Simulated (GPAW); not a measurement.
A run of GPAW 26.7.0 is set up as follows.

run.py

```python
from ase import Atoms
from ase.dft.bandgap import bandgap
from ase.io import write
from gpaw import GPAW, PW

atoms = Atoms(['In', 'In', 'P', 'P'],
              cell=[[4.1681106533, 0.0, 0.0],
                    [-2.0840553266, 3.6096897115, 0.0],
                    [0.0, 0.0, 6.83999007]],
              scaled_positions=[[0.3333333333, 0.6666666667, 0.00019625],
                                [0.6666666667, 0.3333333333, 0.50019625],
                                [0.3333333333, 0.6666666667, 0.37480475],
                                [0.6666666667, 0.3333333333, 0.87480475]],
              pbc=True)

calc = GPAW(mode=PW(600),
            xc='TB09',
            kpts={'size': (6, 6, 4), 'gamma': True},
            occupations={'name': 'fermi-dirac', 'width': 0.05},
            nbands=31,
            convergence={'density': 1e-05, 'energy': 1e-05},
            eigensolver='cg',
            maxiter=150,
            txt='gpaw.txt')
atoms.calc = calc
energy = atoms.get_potential_energy()
calc.write('gs.gpw')
write('result.traj', atoms)
print('Fermi level:', round(calc.get_fermi_level(), 4), 'eV')
print(f'Gap: {bandgap(calc)[0]:.4f} eV, direct: {bandgap(calc, direct=True)[0]:.4f} eV')
```

Potentials or basis: GPAW PAW data sets for LDA (gpaw-data 1.2.1), pw.

Run with:

```console
$ OMP_NUM_THREADS=1 python run.py
```

**Question.** What does it give for the band gap on the k mesh?

**Answer.** 1.59 eV, direct.

Caveat: a model potential gives levels but no total energy; spin-orbit coupling is left out, which moves the levels of the heavy elements.

The TB-mBJ single point behind this (4 atoms in its input) needed 8.1 min (wall time) on one thread of Intel Xeon at 2.5 GHz (Skylake/Cascade Lake). The host was shared with other jobs.
